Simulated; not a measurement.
BiTeI (P3m1) from a database structure, relaxed with r2SCAN+rVV10: the symmetry is P3m1 (No. 156, trigonal); a = 4.359 Å, c = 6.993 Å in the conventional setting, 38.36 Å³ an atom. Around Bi lie 3 Te at 3.04 Å and 3 I at 3.28 Å; around Te lie 3 Bi at 3.04 Å; around I lie 3 Bi at 3.28 Å. One-shot G0W0@r2SCAN in a plane-wave code on a 6×6×4 mesh (contour deformation, no spin-orbit coupling), from an r2SCAN gap of 1.511 eV over the mesh points (the G0W0 gap is direct on the mesh); the number N of bands summed and the screening cutoff rise together. (Simulation; spin polarisation is off.)

| N | cutoff (eV) | 1000/N | G0W0 gap (eV) |
| --- | --- | --- | --- |
| 367 | 120 | 2.725 | 1.831 |
| 876 | 220 | 1.142 | 1.876 |

Task: Lay a straight line in 1000/N through these rows.

Result: The slope is -0.0284 eV per unit of 1000/N and the intercept 1.908 eV.

Task: Predict the gap at N = 1590 (300 eV).

Result: 1.908 + (-0.0284) × 0.629 = 1.890 eV; the run gives 1.888 eV, -0.002 eV from the line.

Task: With that run's result added, what limit do the last two rows suggest?

Result: Their slope is (1.888 − 1.876)/(0.629 − 1.142) = -0.0234, which meets 1/N = 0 at 1.90 eV, against 1.908 eV from the first line. The slope flattens, so the first line overshoots; the k mesh isn't extrapolated.

Spin-orbit coupling is left out; in compounds of Pb, Bi, Tl or Hg it can lower a gap by up to about 1 eV, split its edges or invert the bands.

Run times: 3 timed runs behind this (inputs of 3 atoms) took 2.1 to 12 min of wall time each, on one NVIDIA H100 GPU, with 4 threads of AMD EPYC 7R13 (Zen 3). The hosts were shared, so the times are rough. The program was a development build.
